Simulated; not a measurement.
# EuCd2Sb2 (P-3m1): equation of state

An exercise on one series of results from a longer session: the logs are not shown, and one member is left open.

Program: an electronic-structure code. Level of theory: DFT PBE+U (U_eff = 6 eV on Eu 4f), scalar-relativistic, plane waves, PAW. These are calculated values, not measurements.

### The structure to begin with

It takes space group P-3m1 (No. 164, trigonal). The conventional cell has a = 4.786 Å, b = 4.786 Å, c = 7.751 Å, α = 90.00°, β = 90.00°, γ = 120.00°. Cd (site symmetry 3m) is surrounded by 4 Sb at 2.92 to 3.01 Å. Eu (site symmetry -3m) is surrounded by 6 Sb at 3.36 Å. Sb (site symmetry 3m) has 4 Cd at 2.92 to 3.01 Å and 3 Eu at 3.36 Å in its first shell of neighbours.

As a file:

```cif
data_structure
_symmetry_space_group_name_H-M 'P 1'
_symmetry_Int_Tables_number 1
_cell_length_a 4.7860
_cell_length_b 4.7860
_cell_length_c 7.7513
_cell_angle_alpha 90.000
_cell_angle_beta 90.000
_cell_angle_gamma 120.000
_cell_volume 153.76
loop_
_atom_site_label
_atom_site_type_symbol
_atom_site_fract_x
_atom_site_fract_y
_atom_site_fract_z
_atom_site_occupancy
Cd1 Cd 0.66667 0.33333 0.36586 1
Cd2 Cd 0.33333 0.66667 0.63414 1
Eu1 Eu 0.00000 0.00000 0.00000 1
Sb1 Sb 0.66667 0.33333 0.75442 1
Sb2 Sb 0.33333 0.66667 0.24558 1
```

This cell comes from an earlier session at PBE+U (U_eff = 6 eV on Eu 4f): 30.753 Å³/atom at 0.04 GPa, on a 6×6×4 mesh.

Volume factors to run: 0.980, 1.020, 0.960, 1.040, 1.070, 1.100, 0.945.

Set-up of the first run:

File input.yaml:

```yaml
crystal:
  lattice:
    - [4.7538702611, 0.0, 0.0]
    - [-2.3769351306, 4.1169724124, 0.0]
    - [0.0, 0.0, 7.6993225192]
  atoms:
    - { symbol: Cd, position: [0.6666666667, 0.3333333333, 0.3658609722] }
    - { symbol: Cd, position: [0.3333333333, 0.6666666667, 0.6341390278] }
    - { symbol: Eu, position: [0.0, 0.0, 0.0], spin: 7.64 }
    - { symbol: Sb, position: [0.6666666667, 0.3333333333, 0.7544197103] }
    - { symbol: Sb, position: [0.3333333333, 0.6666666667, 0.2455802897] }
basis:
  ecutwfc: 420
  ecutrho_ratio: 4
kpoints:
  mp_grid: { grid: [6, 6, 4] }
hamiltonian:
  xc: pbe
  hubbard:
    sites:
      - { species: Eu, l: f, u_eff: 6.0, starting_ns: start.occupation_matrices }
    ns_hold: { iters: 6 }
scf:
  occupations: { method: gaussian, width: 0.05 }
  lower_state_search: "off"
output:
  forces: true
  stress: true
  eigenvalues: true
  populations: true
magnetization:
  spin_polarized: true
relax:
  f_tol: 0.01
  max_steps: 40
  cell: { stress_tol: 0.1, fix: [volume] }
```

start.occupation_matrices holds the open shells' occupation matrices from the neighbouring geometry.

Command:

```
> dft run input.yaml --threads 4 --pin off --max-ram 7168MiB --backend cpu --events-out ev --progress --plain --runs-dir out
```

Steps of the session up to this table: Scaling the volume by 0.980; At 1.020 of the relaxed volume; At 0.960 of the relaxed volume; At 1.040 of the relaxed volume; Volume × 1.070; Scaling the volume by 1.100; Volume × 0.945.

One of the session's tables, all rows but one given; the rest of the session is left out.

It belongs to the step «Energy and pressure against volume». 

```
volume (Å³/atom)  energy (meV/atom)  pressure (GPa)  moment of atom 3 (μB)
          29.061              12.64            2.47                   6.93
          29.522               6.61            1.74                   6.94
          30.138               1.69            0.85                   6.94
          30.753               0.00            0.04                   6.95
          31.368               1.21           -0.67                   6.96
          31.983               5.04           -1.31                   6.96
          32.905                  ?               ?                      ?
          33.828              29.52           -2.86                   6.97
```

Q: Estimate the row for volume (Å³/atom) = 32.905 from the others.

Worked estimate for «energy (meV/atom)». A straight line through the neighbours (31.983, 5.04) and (33.828, 29.52) gives 5.04 + (29.52 − 5.04) × (32.905 − 31.983) / (33.828 − 31.983) = 17.27; a parabola fitted to 3 rows on both sides gives 14.84.

**Answer.** energy (meV/atom): 15.07; pressure (GPa): -2.15; moment of atom 3 (μB): 6.97. In «energy (meV/atom)» the line misses by +2.20 and the parabola by -0.23.

Limits of these values: Warnings in the runs' records: filled band counts differ across k points, stability check not made.

Run times: 8 of the runs behind this (inputs of 5 atoms) took 41 to 62 s of wall time each (median 43 s), on 4 threads of Arm Neoverse V2. The hosts were shared, and the program was a development build.
